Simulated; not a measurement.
# YbSn under changes of volume

One of the cells (27.062 Å³/atom); the others are scaled copies at fixed shape and fractional positions:

```
Yb Sn
1.0
     3.50725    0.00000    0.00000
     0.00000    3.50725    0.00000
     0.00000    0.00000    4.40000
Yb Sn
1 1
Direct
  0.50000 0.50000 0.50000
  0.00000 0.00000 0.00000
```

| Quantity | Value |
| --- | --- |
| Program | unnamed code |
| Functional | PBE |
| Potentials or basis | built-in PAW |
| Cutoff | 420 eV (not typed: the program's choice for these potentials) |
| k mesh | 8 × 8 × 6 |
| Occupations | fermi-dirac, width 0.05 eV |
| Spin | collinear spin, ferromagnetic start |
| Starting moments | [1.0, 0.0] μB |

| volume (Å³/atom) | energy over the lowest point (meV/atom) | pressure (GPa) |
| --- | --- | --- |
| 25.438 | 15.50 | 3.3 |
| 25.979 | 6.54 | 2.1 |
| 26.521 | ? | ? |
| 27.062 | 0.00 | 0.0 |
| 27.603 | 1.59 | -0.9 |
| 28.144 | 5.93 | -1.6 |
| 28.685 | 12.72 | -2.3 |

Question: What does the run at 26.521 Å³/atom give?

Answer: Energy over the lowest point 1.53 meV/atom; pressure 1.0 GPa.

Worked out: A Birch-Murnaghan fit of order 3 (a polynomial in V^(-2/3)) to the other rows has its minimum at 27.04 Å³/atom with B0 = V·E''(V) = 46 GPa and B' = 5.0 at fixed shape and positions, which overstates the stiffness. It gives 1.52 meV/atom at 26.521 Å³/atom, against the run's 1.53, and -dE/dV = 0.9 GPa, against 1.0.

Energies are extrapolated to zero smearing.

Caveats: without U or exact exchange the f levels are misplaced, which can shift volumes; the starting moments weren't kept.

Time and hardware: 7 timed runs behind this (PBE single point; inputs of 2 atoms) took 6.9 to 9 s of wall time each (median 7.7 s), on 2 threads of Arm Neoverse V1. Launch command: `dft run input.yaml --threads 2 --pin off --max-ram 5120MiB --backend cpu --events-out ev --progress --plain --runs-dir out`. The hosts were shared, and the program was a development build.
